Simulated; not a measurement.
## Contact densities of ZrRu against volume

```
Zr Ru
1.0
     3.25000    0.00000    0.00000
     0.00000    3.25000    0.00000
     0.00000    0.00000    3.25000
Zr Ru
1 1
Direct
  0.50000 0.50000 0.50000
  0.00000 0.00000 0.00000
```

Atoms are numbered in the order listed.

The cell comes from COD entry 1539013, which wasn't checked; take it as a given geometry.

Computed with DFT, PBEsol, all-electron PAW with datasets made for the crystal, scalar-relativistic.

Sampling and basis: a Γ-centred 13×13×13 k mesh, Fermi–Dirac smearing of 0.08 eV, cutoff 260 eV (chosen by the program for this cell), no spin polarisation.

The contact density is the mean electron density over the nuclear volume; its changes set Mössbauer isomer shifts. Changes below are taken from the unscaled cell, where it is 489794 e/Å³ at Zr1, 718407 e/Å³ at Ru2.

The datasets are made afresh for each cell, so very small changes are uncertain.

Question: Does compression raise or lower the contact density at Zr1?

Answer: It raises it, by 3.88 e/Å³ over the whole range.

Question: Tabulate the changes with volume.

Answer: 
| V/V(cell) | P (GPa) | Δρ(0) Zr1 (e/Å³) | Δρ(0) Ru2 (e/Å³) |
| --- | --- | --- | --- |
| 0.9400 | 9.9 | 2.09 | 4.68 |
| 0.9600 | 5.1 | 1.32 | 3.03 |
| 0.9800 | 0.8 | 0.67 | 1.50 |
| 0.9900 | -1.2 | 0.33 | 0.74 |
| 1.0000 | -3.2 | 0.00 | 0.00 |
| 1.0100 | -5.0 | -0.25 | -0.64 |
| 1.0200 | -6.7 | -0.58 | -1.38 |
| 1.0400 | -9.9 | -1.19 | -2.79 |
| 1.0600 | -12.7 | -1.79 | -4.18 |

Time and hardware: 9 timed runs behind this (inputs of 2 atoms) took 12 to 18 s of wall time each (median 14 s), on one thread of Intel Xeon 6975P-C (Granite Rapids) or Intel Xeon Platinum 8488C (Sapphire Rapids). Launch command: `dft run input.yaml --threads 1 --pin off --max-ram 3072MiB --backend cpu --events-out ev --progress --plain --runs-dir out`. The hosts were shared, and the program was a development build.
